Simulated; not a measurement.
**TiSi under changes of volume**

One of the cells (14.684 Å³/atom); the others are scaled copies at fixed shape and fractional positions:

```
Ti Si
1.0
     3.79895    0.00000    0.00000
     0.00000    1.80670    2.13948
     0.00000   -1.80670    2.13948
Ti Si
1 1
Direct
  0.00000 0.04484 0.04484
  0.50000 0.55666 0.55666
```

The cell comes from a database or a generator and needn't be the stable form of this composition.

* Program: an electronic-structure code
* Functional: LDA
* Potentials or basis: all-electron LAPW, scalar-relativistic
* Cutoff: 237 eV (chosen from the basis error)
* Basis error allowed: 0.001 eV/atom
* k mesh: 7 × 10 × 10
* Occupations: fermi-dirac, width 0.05 eV
* Spin: no spin polarisation

```tsv
volume (Å³/atom)	energy over the lowest point (meV/atom)	pressure (GPa)	largest force (eV/Å)
13.803	0.00	0.6	0.050
14.097	1.90	-2.6	0.045
14.391	?	?	?
14.684	21.64	-8.0	0.033
14.978	38.46	-10.3	0.027
15.272	59.30	-12.4	0.021
15.566	83.74	-14.2	0.015
```

What does the run at 14.391 Å³/atom give?

Energy over the lowest point 9.28 meV/atom; pressure -5.4 GPa; largest force 0.039 eV/Å.

Worked out: A Birch-Murnaghan fit of order 3 (a polynomial in V^(-2/3)) to the other rows has its minimum at 13.85 Å³/atom with B0 = V·E''(V) = 155 GPa and B' = 4.0 at fixed shape and positions, which overstates the stiffness. It gives 9.31 meV/atom at 14.391 Å³/atom, against the run's 9.28, and -dE/dV = -5.4 GPa, against -5.4.

Energies are extrapolated to zero smearing.

Run times: 7 timed runs behind this (LDA single point; inputs of 2 atoms) took 58 s to 1.9 min of wall time each (median 1.7 min), on one thread of Intel Xeon at 2.5 GHz (Skylake/Cascade Lake). Launch command: `dft run input.yaml --threads 1 --pin off --max-ram 3072MiB --backend cpu --events-out ev --progress --plain --runs-dir out`. The hosts were shared, and the program was a development build.
